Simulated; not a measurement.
Wires are cut from relaxed bulk TaRu (Pm-3m, 15.48 Å³/atom, gap on the mesh 0.00 eV); atoms and period are relaxed, and energies count from that bulk.

Theory: DFT PBEsol, scalar-relativistic, plane waves, PAW.

Cutoff 420 eV, Gaussian smearing of 0.05 eV, energies at zero smearing, symmetry of each start kept, no spin polarisation.

```tsv
start	atoms	k mesh	excess energy (eV per host atom)	line energy (eV/Å)	period (Å)	gap on the mesh (eV)
[110] wire, 16 host atoms a period	16	1×1×12	1.393	5.403	4.124	0
[110] wire, 18 host atoms a period	18	1×1×12	1.193	5.057	4.245	0
```

Spin-orbit coupling is left out, which matters for the bands of heavy elements.

Each run keeps its start's symmetry and one magnetic start, so lower states can exist.

Cost: 2 runs of about 24 core-minutes in all, on AMD EPYC 9R45 (Zen 5) (shared hosts).